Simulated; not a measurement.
**GaP: equation of state with RPBE**

Crystal: GaP.

```
Ga P
1.0
     3.84172    0.00000    0.00000
    -1.92086    3.32703    0.00000
     0.00000    0.00000    6.33293
Ga P
2 2
Direct
  0.33333 0.66667 0.00005
  0.66667 0.33333 0.50005
  0.33333 0.66667 0.37395
  0.66667 0.33333 0.87395
```

Measurements of this composition are mostly on another form, of space group No. 216.

```yaml
Program: an electronic-structure code
Task: equation of state
Functional: RPBE
Potentials_or_basis: built-in PAW
Cutoff: 420 eV
Density_cutoff: 1680 eV
k_mesh: 8 × 8 × 4
Occupations: fermi-dirac, width 0.05 eV
Spin: no spin polarisation
```

- Equilibrium volume: 21.43 Å³/atom (rough: see the caveat)
- Bulk modulus at fixed shape and positions: 71 GPa (rough)

Energy against volume, from the lowest point:
| volume (Å³/atom) | energy (meV/atom) |
| --- | --- |
| 19.022 | 74.31 |
| 19.427 | 49.48 |
| 19.831 | 30.32 |
| 20.236 | 16.28 |
| 20.641 | 6.84 |
| 21.046 | 1.55 |
| 21.450 | 0.00 |

All runs of the series together: 21 s on 2 threads of Arm Neoverse V1, on a shared host.

Caveat: the potentials were made for another functional, which shifts forces and pressure; the minimum lies near or beyond the end of the volumes run; the cell was scaled at fixed shape and fractional positions, which overstates the stiffness of a crystal with free parameters, most of all of layers and chains.
